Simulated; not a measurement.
Crystal: FeO (Wuestite).

```
Fe O
1.0
     1.51882    0.87689    2.51958
    -1.51882    0.87689    2.51958
     0.00000   -1.75378    2.51958
Fe O
1 1
Direct
  0.00000 0.00000 0.00000
  0.50000 0.50000 0.50000
```

Base run:

- Program: an electronic-structure code
- Functional: PBEsol
- Potentials or basis: built-in PAW
- Cutoff: 420 eV (not typed: the program's choice for these potentials)
- k mesh: 11 × 11 × 11
- Occupations: fermi-dirac, width 0.05 eV
- Spin: no spin polarisation

Its results: band gap on the k mesh none (metal or under the smearing width); pressure -34.3 GPa.

**Question.** The run is repeated on the same cell with these changes: spin from no spin polarisation to collinear spin, random start. What comes out?

**Answer.** Band gap on the k mesh none (metal or under the smearing width); pressure -9.4 GPa; net moment -4.00 μB per cell; site moments Fe -3.44; O -0.32 μB.

Caveats: semilocal functionals often make such compounds metallic where correlation or magnetic order opens a gap, which also shifts bond lengths; the PAW data sets come from PBE, with cores solved anew for the run's functional, which leaves a small shift of forces and pressure; the pressure on the cell as given is tens of GPa (some runs); a cell with one magnetic atom can't hold antiferromagnetic order, which such compounds often take (some runs).

Of two timed runs behind this (PBEsol single point; inputs of 2 atoms), the shorter took 1.5 s of wall time and the longer 4.3 s, on 2 threads of AMD EPYC 7R43 (Zen 3). Launch command: `dft run input.yaml --threads 2 --pin off --max-ram 5632MiB --backend cpu --events-out ev --progress --plain --runs-dir out`. The hosts were shared with other jobs. The program was a development build.
